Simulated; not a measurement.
## Equation of state of NbN from a dense series

```yaml
crystal:
  lattice:
    - [2.96700, 0.00000, 0.00000]
    - [-1.48350, 2.56950, 0.00000]
    - [0.00000, 0.00000, 5.53800]
  atoms:
    - { symbol: Nb, position: [0.33333, 0.66667, 0.25000] }
    - { symbol: Nb, position: [0.66667, 0.33333, 0.75000] }
    - { symbol: N, position: [0.00000, 0.00000, 0.00000] }
    - { symbol: N, position: [0.00000, 0.00000, 0.50000] }
```

Atoms are numbered in the order listed.

The geometry is COD entry 1539168, unchecked; take it as a test cell.

Method: DFT, LDA, all-electron LAPW, scalar-relativistic.

Numerical set-up: a Γ-centred 13×13×6 k mesh, Fermi–Dirac smearing of 0.03 eV, basis error target 0.5 meV/atom, no spin polarisation.

The cell is scaled evenly. Fractional coordinates are held (clamped ions).

| V (Å³/atom) | P (GPa) |
| --- | --- |
| 9.922 | 13.07 |
| 10.133 | 4.73 |
| 10.344 | -2.74 |
| 10.449 | -6.19 |
| 10.555 | -9.45 |
| 10.661 | -12.53 |
| 10.766 | -15.45 |
| 10.977 | -20.83 |

Problem. Fit a third-order Birch–Murnaghan curve to the pressures.

Solution. P = (3B0/2)(y^(7/2) − y^(5/2))[1 + (3/4)(B0′ − 4)(y − 1)] with y = (V0/V)^(2/3) fits within 0.01 GPa for V0 = 10.264 Å³/atom, B0 = 358.5 GPa and B0′ = 4.34.

Problem. Predict the pressure at the withheld volume, 11.188 Å³/atom.

Solution. There y = 0.9441, so the fit gives -25.66 GPa; the run gave -25.64 GPa.

Time and hardware: 9 timed runs behind this (inputs of 4 atoms) took 69 s to 1.9 min of wall time each (median 88 s), on one thread of Arm Neoverse V1 or Intel Xeon Platinum 8259CL (Skylake/Cascade Lake). Launch command: `dft run input.yaml --threads 1 --pin off --max-ram 4096MiB --backend cpu --events-out ev --progress --plain --runs-dir out`. The hosts were shared with other jobs. The program was a development build.
